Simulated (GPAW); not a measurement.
# Al (Im-3m) in GPAW: equation of state with r2SCAN

Aim: the equation of state of Al with r2SCAN.

All numbers are computed with GPAW 26.7.0; they aren't measurements. Logs are shortened: lines on timing, memory, paths and dates and some standing lists are left out, and cuts for length are marked. The log counts tension as positive stress, the text compression.

**1. The structure**

The structure is cubic, space group Im-3m (No. 229). Conventional cell: a = 3.182 Å, b = 3.182 Å, c = 3.182 Å, α = 90.00°, β = 90.00°, γ = 90.00°. Al (site symmetry m-3m) is surrounded by 8 Al at 2.76 Å.

This isn't the form of Al at room conditions, which is fcc.

**2. Equation of state, r2SCAN**

Contents of run.py:

```python
from ase import Atoms
from ase.eos import EquationOfState
from ase.io import Trajectory
from ase.units import GPa
from gpaw import GPAW, PW

atoms = Atoms(['Al'],
              cell=[[-1.59121869, 1.59121869, 1.59121869],
                    [1.59121869, -1.59121869, 1.59121869],
                    [1.59121869, 1.59121869, -1.59121869]],
              scaled_positions=[[0.0, 0.0, 0.0]],
              pbc=True)

traj = Trajectory('eos.traj', 'w')
volumes, energies = [], []
for x in [0.94, 0.96, 0.98, 1.0, 1.02, 1.04, 1.06]:
    a = atoms.copy()
    a.set_cell(atoms.cell * x**(1 / 3), scale_atoms=True)
    calc = GPAW(mode=PW(600),
                xc='MGGA_X_R2SCAN+MGGA_C_R2SCAN',
                kpts={'size': (12, 12, 12), 'gamma': True},
                occupations={'name': 'fermi-dirac', 'width': 0.05},
                nbands=7,
                convergence={'density': 1e-05, 'energy': 1e-05},
                maxiter=150,
                txt=f'eos-{x:.2f}.txt')
    a.calc = calc
    energies.append(a.get_potential_energy(force_consistent=True))
    volumes.append(a.get_volume())
    p = -a.get_stress()[:3].mean() / GPa
    calc.write(f'eos-{x:.2f}.gpw')
    traj.write(a)
    print(f'{x:.2f} {volumes[-1]:10.4f} A^3 {energies[-1]:14.6f} eV {p:9.3f} GPa', flush=True)

v0, e0, B = EquationOfState(volumes, energies, eos='birchmurnaghan').fit()
print(f'V0 = {v0:.4f} A^3, E0 = {e0:.6f} eV, B0 = {B / GPa:.2f} GPa')
```

Potentials or basis: GPAW PAW data sets (gpaw-data 1.2.1), pw.

Run with:

```bash
$ OMP_NUM_THREADS=1 python run.py
```

Log:

```text
__  _  _
 | _ |_)|_||  |
 |__||  | ||/\| - 26.7.0

Input parameters:
  mode=PW(ecut=600.0),
  convergence={'density': 1e-05, 'energy': 1e-05},
  kpts=MonkhorstPack(size=(12, 12, 12), gamma=True),
  maxiter=150,
  nbands=7,
  occupations=Occupations(name='fermi-dirac', width=0.05),
  xc=XC(name='MGGA_X_R2SCAN+MGGA_C_R2SCAN')

Diagonalizing LCAO Hamiltonian
Converting LCAO to pw mode

       Al

Atoms  # Å, Bohr magnetons
|   | symbol |        x |        y |        z |    initial magnetic moments |
|---|--------|----------|----------|----------|-----------------------------|
| 0 |     Al | 0.000000 | 0.000000 | 0.000000 | ( 0.0000,  0.0000,  0.0000) |

Unit cell  # Å
| periodic |         x |         y |         z |  lengths |     angles |
|----------|-----------|-----------|-----------|----------|------------|
|      yes | -1.558736 |  1.558736 |  1.558736 | 2.699809 | 109.471221 |
|      yes |  1.558736 | -1.558736 |  1.558736 | 2.699809 | 109.471221 |
|      yes |  1.558736 |  1.558736 | -1.558736 | 2.699809 | 109.471221 |

Number of symmetries: 48
Symmetry operations  # r_c * U_cc + t_c -> r_c
|    | kind |            matrix            |
|----|------|------------------------------|
|  0 |  σ   |  1, 1, 1,  0, 0,-1,  0,-1, 0 |
|  1 |  C4  |  1, 1, 1,  0, 0,-1, -1, 0, 0 |
|  2 |  C2  |  1, 1, 1,  0,-1, 0,  0, 0,-1 |
|  3 |  S6  |  1, 1, 1,  0,-1, 0, -1, 0, 0 |
|  4 |  S6  |  1, 1, 1, -1, 0, 0,  0, 0,-1 |
|  5 |  C4  |  1, 1, 1, -1, 0, 0,  0,-1, 0 |
|  6 |  E   |  1, 0, 0,  0, 1, 0,  0, 0, 1 |
|  7 |  σ   |  1, 0, 0,  0, 1, 0, -1,-1,-1 |
|  8 |  σ   |  1, 0, 0,  0, 0, 1,  0, 1, 0 |
|  9 |  C3  |  1, 0, 0,  0, 0, 1, -1,-1,-1 |
| 10 |  C3  |  1, 0, 0, -1,-1,-1,  0, 1, 0 |
| 11 |  σ   |  1, 0, 0, -1,-1,-1,  0, 0, 1 |
| 12 |  σ   |  0, 1, 0,  1, 0, 0,  0, 0, 1 |
| 13 |  C2  |  0, 1, 0,  1, 0, 0, -1,-1,-1 |
| 14 |  C3  |  0, 1, 0,  0, 0, 1,  1, 0, 0 |
| 15 |  S4  |  0, 1, 0,  0, 0, 1, -1,-1,-1 |
| 16 |  S4  |  0, 1, 0, -1,-1,-1,  1, 0, 0 |
| 17 |  C3  |  0, 1, 0, -1,-1,-1,  0, 0, 1 |
| 18 |  C3  |  0, 0, 1,  1, 0, 0,  0, 1, 0 |
| 19 |  S4  |  0, 0, 1,  1, 0, 0, -1,-1,-1 |
| 20 |  σ   |  0, 0, 1,  0, 1, 0,  1, 0, 0 |
| 21 |  C3  |  0, 0, 1,  0, 1, 0, -1,-1,-1 |
| 22 |  C2  |  0, 0, 1, -1,-1,-1,  1, 0, 0 |
| 23 |  S4  |  0, 0, 1, -1,-1,-1,  0, 1, 0 |
| 24 |  C4  |  0, 0,-1,  1, 1, 1,  0,-1, 0 |
| 25 |  σ   |  0, 0,-1,  1, 1, 1, -1, 0, 0 |
| 26 |  S6  |  0, 0,-1,  0,-1, 0,  1, 1, 1 |
| 27 |  C2  |  0, 0,-1,  0,-1, 0, -1, 0, 0 |
| 28 |  C4  |  0, 0,-1, -1, 0, 0,  1, 1, 1 |
| 29 |  S6  |  0, 0,-1, -1, 0, 0,  0,-1, 0 |
| 30 |  S6  |  0,-1, 0,  1, 1, 1,  0, 0,-1 |
| 31 |  C4  |  0,-1, 0,  1, 1, 1, -1, 0, 0 |
| 32 |  C4  |  0,-1, 0,  0, 0,-1,  1, 1, 1 |
| 33 |  S6  |  0,-1, 0,  0, 0,-1, -1, 0, 0 |
| 34 |  σ   |  0,-1, 0, -1, 0, 0,  1, 1, 1 |
| 35 |  C2  |  0,-1, 0, -1, 0, 0,  0, 0,-1 |
| 36 |  C2  | -1, 0, 0,  1, 1, 1,  0, 0,-1 |
| 37 |  S6  | -1, 0, 0,  1, 1, 1,  0,-1, 0 |
| 38 |  S6  | -1, 0, 0,  0, 0,-1,  1, 1, 1 |
| 39 |  C2  | -1, 0, 0,  0, 0,-1,  0,-1, 0 |
| 40 |  C2  | -1, 0, 0,  0,-1, 0,  1, 1, 1 |
| 41 |  i   | -1, 0, 0,  0,-1, 0,  0, 0,-1 |
| 42 |  S4  | -1,-1,-1,  1, 0, 0,  0, 1, 0 |
| 43 |  C3  | -1,-1,-1,  1, 0, 0,  0, 0, 1 |
| 44 |  C3  | -1,-1,-1,  0, 1, 0,  1, 0, 0 |
| 45 |  σ   | -1,-1,-1,  0, 1, 0,  0, 0, 1 |
| 46 |  S4  | -1,-1,-1,  0, 0, 1,  1, 0, 0 |
| 47 |  C2  | -1,-1,-1,  0, 0, 1,  0, 1, 0 |

BZ-sampling:
  Number of BZ points: 1728
  Number of IBZ points: 72

  Monkhorst-Pack size: [12, 12, 12]
  Monkhorst-Pack shift: [0.041666666666666664, 0.041666666666666664, 0.041666666666666664]

K-points  # in reciprocal-cell coordinates
|     |                                coordinates |     weight |
|-----|--------------------------------------------|------------|
|   0 | ( -0.00000000,  -0.00000000,  -0.00000000) | 0.00057870 |
|   1 | (  0.08333333,  -0.00000000,  -0.00000000) | 0.00694444 |
|   2 | (  0.08333333,   0.08333333,  -0.08333333) | 0.00347222 |
|   3 | (  0.16666667,  -0.00000000,  -0.08333333) | 0.01388889 |
|   4 | (  0.16666667,  -0.00000000,  -0.00000000) | 0.00694444 |
|   5 | (  0.16666667,   0.08333333,  -0.08333333) | 0.01388889 |
|   6 | (  0.16666667,   0.16666667,  -0.16666667) | 0.00347222 |
|   7 | (  0.25000000,  -0.08333333,  -0.08333333) | 0.00462963 |
|   8 | (  0.25000000,  -0.00000000,  -0.08333333) | 0.02777778 |
|   9 | (  0.25000000,  -0.00000000,  -0.00000000) | 0.00694444 |
| ... |                                            |            |
|  71 | (  0.50000000,   0.50000000,   0.50000000) | 0.00057870 |

Plane wave coefficients: 532
Cutoff: 600.0 eV

Spin-components: 1 (collinear spins)
Bands:           7
Projectors:      5
Spin-degeneracy: 2
Datatype:        complex128

Parallelization:
  kpt:    1
  domain: 1
  band:   1

Density:
  Valence electrons: 3.0
  Components: 1
  Grid points: [16 16 16]
  Charge: 0.0  # |e|

Potential:
  Grid points: [16 16 16]

species:
  Al:
    name:    Aluminium
    Z:       13.0
    valence: 3
    core:    10
    charge:  0.0  # [|e|]
    compensation charges:
      type: gauss
      rc: 0.34  # [Å]
      lmax: 2
    cutoffs:
      filter: 1.91  # [Å]
      core: 2.36  # [Å]
    projectors
    | kind |    occ | energy [eV] | rcut [Å] |
    |------|--------|-------------|----------|
    |   3s |  2.000 |      -7.753 |    1.085 |
    |   3p |  1.000 |      -2.712 |    1.085 |
    |    s |        |      19.459 |    1.085 |
    |    p |        |      24.499 |    1.085 |
    |    d |        |       0.000 |    1.085 |

    Using partial waves for Al as LCAO basis

Reference energy: -6603.423265  # eV

eigensolver:
  PPCG
  Converge bands: occupied
  niter=2

density mixing:
  MSR1-Mixer
  Pratt-step length: 0.05
  Maximum mixing coefficient: 0.75
  Old densities: 10
  SVD Regularization: 0.005
  Good broyden scale: 1.0
  Trust region scale: 1.0
  Backstep threshold: 4.0
  History deletion threshold: 6.0
  Fourier metric: weight=20.0, sigma=0.015

occupation numbers:
  Fermi-Dirac:
    width: 0.0500  # eV

poisson solver:
  ecut: 4800.0  # eV

xc functional:
  name: MGGA_X_R2SCAN+MGGA_C_R2SCAN with 2 nearest neighbor stencil

convergence criteria:
- Maximum integral of absolute [dens]ity change: 1e-05 electrons / valence electron
- Maximum [total energy] change in last 3 cyles: 1e-05 eV / valence electron
- Maximum integral of absolute [eigenst]ate change: 4e-08 eV^2 / valence electron
maximum number of iterations: 150

SCF iterations
|iter     | |      energy | eigst |  dens |
|---------|-|-------------|-------|-------|
|iter:   1| |   -6.632543 | -0.05 |       |
|iter:   2| |   -6.507642 | -2.47 | -1.01 |
|iter:   3| | -297.942886 | +1.98 | -0.97 |
|iter:   4| |   -6.141708 | +0.78 | +0.87 |
|iter:   5| |   -6.500425 | -1.51 | -2.01 |
|iter:   6| |   -6.499562 | -4.78 | -1.77 |
|iter:   7| |   -6.499450 | -3.85 | -2.30 |
|iter:   8| |   -6.499453 | -6.16 | -3.15 |
|iter:   9| |   -6.499453c| -8.02c| -3.39 |
|iter:  10| |   -6.499453c| -8.22c| -3.75 |
|iter:  11| |   -6.499453c| -8.12c| -3.94 |
|iter:  12| |   -6.499453c| -7.48c| -4.23 |
|iter:  13| |   -6.499453c| -8.20c| -4.71 |
|iter:  14| |   -6.499453c| -8.97c| -5.35c|

Converged in 14 steps
Energy contributions relative to reference atoms: (reference = -6603.423265)

Energy contributions:
  Kinetic:           4.129948
  Coulomb:          -1.494126
  Zero:             -0.015872
  External:          0.000000
  Xc:               -9.117456
  Entropy:          -0.003893
  Spinorbit:         0.000000
  ----------------------------
  Free energy:      -6.501399
  Extrapolated:     -6.499453

dipole moment: (-2.665822, -2.665822, -2.665822)  # |e|*Ang

Fermi level: 8.033
Eigenvalues  # (at kpt = [-0.000, -0.000, -0.000])
| band index |      eig [eV] | occ [0-2] |
|------------|---------------|-----------|
|          0 |        -4.454 |     2.000 |
|          1 |        22.719 |     0.000 |
|          2 |        22.719 |     0.000 |
|          3 |        22.719 |     0.000 |
|          4 |        25.331 |     0.000 |
|          5 |        25.331 |     0.000 |
|          6 |        25.331 |     0.000 |

No gap
No difference between direct/indirect transitions

Stress tensor  # eV/Ang^3
|         x |         y |         z |
|-----------|-----------|-----------|
| -0.040801 |  0.000000 | -0.000000 |
|  0.000000 | -0.040801 |  0.000000 |
| -0.000000 |  0.000000 | -0.040801 |

# Writing to eos-0.94.gpw (mode='')
```

eos-0.98.txt:

```text
SCF iterations
|iter     | |      energy | eigst |  dens |
|---------|-|-------------|-------|-------|
|iter:   1| |   -6.661103 | -0.07 |       |
|iter:   2| |   -6.517370 | -2.50 | -1.01 |
|iter:   3| | -322.744779 | +2.05 | -0.97 |
|iter:   4| |   -6.127010 | +0.86 | +0.88 |
|iter:   5| |   -6.517854 | -1.48 | -1.99 |
[... 35 lines left out ...]
|          3 |        22.028 |     0.000 |
|          4 |        24.223 |     0.000 |
|          5 |        24.223 |     0.000 |
|          6 |        24.223 |     0.000 |

No gap
No difference between direct/indirect transitions

Stress tensor  # eV/Ang^3
|         x |         y |         z |
|-----------|-----------|-----------|
| -0.014334 |  0.000000 |  0.000000 |
|  0.000000 | -0.014334 |  0.000000 |
|  0.000000 |  0.000000 | -0.014334 |

# Writing to eos-0.98.gpw (mode='')
```

It took 2.3 min on 1 thread of Arm Neoverse V1, shared host; peak memory 0.3 GiB.

Results:

| Property | Result |
| --- | --- |
| Equilibrium volume | 16.22 Å³/atom (rough: see the caveat) |
| Bulk modulus | 82 GPa (rough) |

Energy against volume, from the lowest point:
```csv
volume (Å³/atom),energy (meV/atom)
15.149,20.32
15.471,9.43
15.793,2.81
16.116,0.00
16.438,0.59
16.760,4.20
17.083,10.51
```

Caveat: the PAW data sets were made with another functional, which shifts forces and pressure a little.
